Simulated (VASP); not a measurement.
KNbO3: single point with PBE

Crystal: KNbO3.

```
CELL_PARAMETERS angstrom
4.02918 0.00000 0.00000
0.00000 4.02918 0.00000
0.00000 0.00000 4.02918
ATOMIC_POSITIONS crystal
Nb 0.50000 0.50000 0.50000
K 0.00000 0.00000 0.00000
O 0.50000 0.50000 0.00000
O 0.50000 0.00000 0.50000
O 0.00000 0.50000 0.50000
```

Measurements of this composition are mostly on another form, of space group No. 38.

| Item | Value |
| --- | --- |
| Program | VASP 6.6.1 |
| Task | single point |
| Functional | PBE |
| Potentials or basis | VASP PAW PBE potentials, release 64 (Nb_sv_GW, K_sv_GW, O_GW) |
| Cutoff | 550 eV |
| k mesh | 7 × 7 × 7 |
| Occupations | gaussian, width 0.02 eV |
| Spin | no spin polarisation |

* Pressure: -0.8 GPa
* Band gap on the k mesh: 1.58 eV, indirect (least direct gap 2.18 eV)

Levels at points of the mesh, in eV from the valence-band top:
```tsv
k point	band 18	band 19	band 20	band 21	band 22	band 23
(0.00, 0.00, 0.00)	-0.61	-0.61	-0.61	1.58	1.58	1.58
```

Run time: 38 s on 1 thread of Intel(R) Xeon(R) 6975P-C (Granite Rapids) (shared host), peak memory 0.2 GiB.

Caveat: an odd mesh through Γ misses points on the zone boundary, where band edges often lie.
